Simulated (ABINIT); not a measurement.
TiSe2: single point with LDA

Crystal: TiSe2.

```
Se Ti
1.0
     3.53600    0.00000    0.00000
    -1.76800    3.06227    0.00000
     0.00000    0.00000    6.00400
Se Ti
2 1
Direct
  0.66667 0.33333 0.74480
  0.33333 0.66667 0.25520
  0.00000 0.00000 0.00000
```

```json
{
 "Program": "ABINIT 10.8.3 (patched build)",
 "Task": "single point",
 "Functional": "LDA",
 "Potentials or basis": "PseudoDojo NC SR LDA v0.4.1 standard",
 "Cutoff": "1061 eV",
 "k mesh": "7 × 7 × 4",
 "Occupations": "fermi-dirac, width 0.05 eV",
 "Spin": "no spin polarisation"
}
```

```json
{
 "Pressure": "-5.3 GPa",
 "Largest force": "0.272 eV/Å",
 "Band gap on the k mesh": "none (metal or under the smearing width)",
 "Valence electrons inside the program's atomic spheres": "Se 13.26; Ti 9.46"
}
```

Forces on the atoms (eV/Å):
```
Se   0.000  0.000  0.272
Se   0.000  0.000 -0.272
Ti   0.000  0.000  0.000
```

Stress tensor (GPa, compression positive):
```
-5.72  0.00  0.00
 0.00 -5.72  0.00
 0.00  0.00 -4.46
```

Levels at points of the mesh, in eV from the Fermi level:
| k point | band 19 | band 20 | band 21 | band 22 | band 23 | band 24 | band 25 | band 26 |
| --- | --- | --- | --- | --- | --- | --- | --- | --- |
| (0.00, 0.00, 0.00) | -2.29 | 0.21 | 0.44 | 0.44 | 0.49 | 0.49 | 0.61 | 3.34 |
| (0.00, 0.00, 0.50) | -2.24 | -2.24 | 0.27 | 0.27 | 0.42 | 0.42 | 1.19 | 3.67 |

Run time: 36 s on 4 MPI ranks on Arm Neoverse V2, with other jobs on the host, peak memory 0.36 GiB a rank.
